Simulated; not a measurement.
¹³⁹La nuclear quadrupole resonance in Na2La2Ti3O10

Cell: a structure deposited in the COD whose atoms were relaxed with PBE, the cell held.

```cif
data_Na2La2Ti3O10
_symmetry_space_group_name_H-M 'I4/mmm'
_symmetry_Int_Tables_number 139
_cell_length_a 3.8353
_cell_length_b 3.8353
_cell_length_c 28.5737
_cell_angle_alpha 90.000
_cell_angle_beta 90.000
_cell_angle_gamma 90.000
loop_
_atom_site_label
_atom_site_type_symbol
_atom_site_symmetry_multiplicity
_atom_site_Wyckoff_symbol
_atom_site_fract_x
_atom_site_fract_y
_atom_site_fract_z
Na Na 4 e 0.0000 0.0000 0.2888
La La 4 e 0.0000 0.0000 0.4245
Ti5 Ti 2 a 0.0000 0.0000 0.0000
Ti6 Ti 4 e 0.0000 0.0000 0.1490
O8 O 4 c 0.0000 0.5000 0.0000
O10 O 4 e 0.0000 0.0000 0.0677
O12 O 8 g 0.0000 0.5000 0.1342
O16 O 4 e 0.0000 0.0000 0.2099
```

One atom of each set is listed; the run and its k-mesh use a cell of 17 atoms with edges of 14.54, 14.54, 14.54 Å.

All values are calculated (DFT, PBE, plane waves and PAW, scalar-relativistic, 420 eV cutoff, Γ-centred 9×9×9 k-points, Fermi–Dirac smearing 0.02 eV), not measured.

¹³⁹La: I = 7/2, Q = 206.0 mb (year-2017 value). Static lattice, zero field.

Task: Predict the zero-field ¹³⁹La lines of each site.

Result: For I = 7/2 and η = 0 the lines are |C_Q|/14 times 1, 2 and 3; η shifts the lowest up most.

```json
{"site": "La", "atoms": "2", "V_zz (10²¹ V/m²)": "2.62", "C_Q (MHz)": "13.0", "η": "0.00", "line frequencies (MHz)": "0.932, 1.86, 2.80"}
```

An axis of threefold or higher order runs through La, so V_zz lies along it and η is zero.

Without spin–orbit coupling (the program notes it for La) the gradients can shift by some per cent, and by up to a factor of two, as the program warns.

Run time: the run behind this (17 atoms in its input) needed 17 min of wall time on one thread of Arm Neoverse V1. The command was `dft run input.yaml --threads 1 --pin off --max-ram 3072MiB --backend cpu --events-out ev --progress --plain --runs-dir out`. The host was shared with other jobs. The program was a development build.
